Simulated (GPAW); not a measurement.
Runs of GPAW 26.7.0 on AlAs. The structure is cubic, space group F-43m (No. 216). The conventional cell has a = 5.661 Å, b = 5.661 Å, c = 5.661 Å, α = 90.00°, β = 90.00°, γ = 90.00°. As (site symmetry -43m) has 4 Al at 2.45 Å as nearest neighbours. Al (site symmetry -43m) has 4 As at 2.45 Å as nearest neighbours. 

| task | level | potentials or basis | spin | k mesh | cutoff (eV) | smearing | maxiter | band path | band points | spin axis theta (degrees) | spin axis phi (degrees) | mesh quality | gap on the mesh (eV) | pressure (GPa) |
| --- | --- | --- | --- | --- | --- | --- | --- | --- | --- | --- | --- | --- | --- | --- |
| band structure | SOGGA | PAW data sets generated in the run's folder for this functional, pw | SOC, no magnetisation | 8 × 8 × 8 | 600 | fermi-dirac 0.05 eV | 150 | GXWKGLUWLK,UX | 100 | 90 | 45 | not flagged | (a) | 0.7 |
| dielectric tensor | AM05 | PAW data sets generated in the run's folder for this functional, pw | off | 7 × 7 × 7 | 400 | fermi-dirac 0.001 eV | 150 | - | - | - | - | not flagged | (b) | - |
| band structure | r2SCAN | GPAW PAW data sets (gpaw-data 1.2.1), pw | SOC, no magnetisation | 8 × 8 × 8 | 600 | fermi-dirac 0.05 eV | 150 | GXWKGLUWLK,UX | 80 | 0 | 0 | not flagged | 1.70 | 0.9 |
| dielectric tensor | PBEsol | PAW data sets generated in the run's folder for this functional, pw | off | 7 × 7 × 7 | 400 | fermi-dirac 0.001 eV | 150 | - | - | - | - | not flagged | 1.43 | - |
| dielectric tensor | RPBE | the program's PAW data sets (release 1.2.1) made for this functional, pw | off | 7 × 7 × 7 | 400 | fermi-dirac 0.001 eV | 150 | - | - | - | - | not flagged | 1.62 | - |
| single point | YS-PBE0 | GPAW PAW data sets (gpaw-data 1.2.1), pw | off | 4 × 4 × 4 | 450 | fermi-dirac 0.05 eV | 60 | - | - | - | - | coarse | 2.23 | - |
| dielectric tensor | LDA | the program's PAW data sets (release 1.2.1) made for this functional, pw | off | 7 × 7 × 7 | 400 | fermi-dirac 0.001 eV | 150 | - | - | - | - | not flagged | 1.45 | - |

Alike in all rows: cell as given.

**Question.** Fill in the values left out.

**Answer.** (a) 1.21; (b) 1.50.

Caveats: some runs use coarse meshes; the long-wavelength limit can be off by a per cent or two (some runs); spin-orbit coupling was added after a scalar SCF, so levels and gaps hold it while energy, forces, pressure and moments don't (some runs); this program's spin-orbit splittings come out too wide for heavy elements (some runs); the PAW data sets were made with another functional, which shifts forces and pressure a little (some runs); exact exchange converges slowly with the k mesh, and this mesh is small (some runs).

A k mesh can miss the band edges, and rows without SOC leave out spin-orbit coupling on As.

Runs at the PBE level aren't shown here.

Timing: 7 timed runs behind this (inputs of 2 atoms) needed 30 s to 3.6 min of wall time each (median 1.7 min), on one thread of various AMD EPYC, Arm Neoverse and Intel Xeon processors. For example: SOGGA band structure, 30 s; r2SCAN band structure, 47 s; YS-PBE0 single point, 3.6 min. The times give a sense of scale, and aren't a controlled comparison. The hosts were shared, so the times are rough.
